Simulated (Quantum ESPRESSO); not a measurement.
Runs of Quantum ESPRESSO 7.5 on HfPbO3. Symmetry: Pm-3m, No. 221, cubic system. Conventional cell: a = 4.155 Å, b = 4.155 Å, c = 4.155 Å, α = 90.00°, β = 90.00°, γ = 90.00°. Pb (site symmetry m-3m) is surrounded by 12 O at 2.94 Å. Around Hf (site symmetry m-3m) lie 6 O at 2.08 Å. O (site symmetry 4/mmm) is surrounded by 2 Hf at 2.08 Å. The cell comes from a database or a generator and needn't be the stable form of this composition.

```csv
task,level,potentials or basis,k mesh,cutoff (eV),form of the LDA correlation,SCF threshold,symmetry,pressure (GPa),V0 of scaled cells (Å³/atom),B0 (GPa)
equation of state,LDA,GBRV 1.5 LDA,7 × 7 × 7,612,PZ81,1e-09 Ry,-,-,13.58,193
single point,PBEsol,GBRV 1.5 PBEsol,7 × 7 × 7,612,-,1e-09 Ry,-,(a),-,-
equation of state,PBEsol,GBRV 1.5 PBEsol,7 × 7 × 7,612,-,1e-09 Ry,-,-,13.92,180
band structure,r2SCAN,SG15 PBE 1.2,5 × 5 × 5,1197,-,1e-08 Ry,off,(b),-,-
```

Alike in all rows: no spin polarisation; cell as given; smearing fermi-dirac 0.05 eV.

Problem. Fill in the values left out.

Solution. (a) -5.3; (b) -7.1.

Caveats: the potentials were made for another functional, which shifts forces and pressure (some runs).

The runs don't all hold the same shells in valence.

Wall-clock times with 5 atoms in the input: PBEsol single point, 27 s; LDA equation of state, 2.7 min; PBEsol equation of state, 2.7 min; r2SCAN band structure, 13 min. They ran on 2 MPI ranks of Arm Neoverse V2. The times give a sense of scale, and aren't a controlled comparison. The hosts were shared with other jobs.
